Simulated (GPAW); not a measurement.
PtS, 4 atoms in the cell. The structure is tetragonal, space group P4_2/mmc (No. 131). Conventional cell: a = 3.494 Å, b = 3.494 Å, c = 6.116 Å, α = 90.00°, β = 90.00°, γ = 90.00°. Around Pt (site symmetry mmm) lie 4 S at 2.32 Å. S (site symmetry -4m2) has 4 Pt at 2.32 Å as nearest neighbours. The cell comes from a database or a generator and needn't be the stable form of this composition.

| Property | Result |
| --- | --- |
| Program | GPAW 26.7.0 |
| Task | single point |
| Functional | PBEsol |
| Potentials or basis | PAW data sets generated in the run's folder for this functional |
| Cutoff | 600 eV |
| Basis | pw |
| k mesh | 8 × 8 × 5 |
| Occupations | fermi-dirac, width 0.05 eV |
| Spin | no spin polarisation |
| Maxiter | 150 |

Potentials or basis: PAW data sets generated in the run's folder for this functional, pw.

The run is started by

```console
$ gpaw-setup -f PBEsol Pt S
$ OMP_NUM_THREADS=1 python run.py
```

Hardware: 1 thread of Arm Neoverse V1, on a shared host.

Task: How long does it take, and how much memory?

Result: It took 2.3 min on 1 thread of Arm Neoverse V1, on a shared host, peak memory 0.31 GiB. Counts: scf iterations 12, plane waves 2524, bands 39, k points 75.
